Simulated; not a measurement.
Crystal: P.

```
P
1.0
     1.64774   -5.46504    0.00000
     1.64774    5.46504    0.00000
     0.00000    0.00000    4.54364
P
4
Cartesian
  1.6477 -4.4173 2.6754
  1.6477 4.4173 1.8683
  1.6477 -1.0477 0.4035
  1.6477 1.0477 4.1401
```

Base run:

```yaml
Program: an electronic-structure code
Functional: r2SCAN
Potentials_or_basis: all-electron LAPW, scalar-relativistic
Cutoff: 221 eV
Density_cutoff: 886 eV
Basis_error_allowed: 0.002 eV/atom
k_mesh: 8 × 8 × 6
Occupations: fermi-dirac, width 0.05 eV
Spin: no spin polarisation
```

Its results: band gap on the k mesh 0.24 eV, direct; pressure 0.7 GPa; largest force 0.089 eV/Å.

Q: The run is repeated on the same cell with these changes: functional from r2SCAN to PBEsol. What comes out?

A: Band gap on the k mesh 0.01 eV, direct; pressure -0.6 GPa; largest force 0.294 eV/Å.

r2SCAN gives the wider gap, since meta-GGAs in the generalised Kohn-Sham scheme recover part of the derivative discontinuity.

Not every run made on this cell is shown here.

Wall-clock times with 4 atoms in the input: r2SCAN band structure, 22 s; PBEsol band structure, 24 s. They ran on 2 threads of Arm Neoverse V2. This isn't a like-for-like benchmark. The hosts were shared, and the program was a development build.
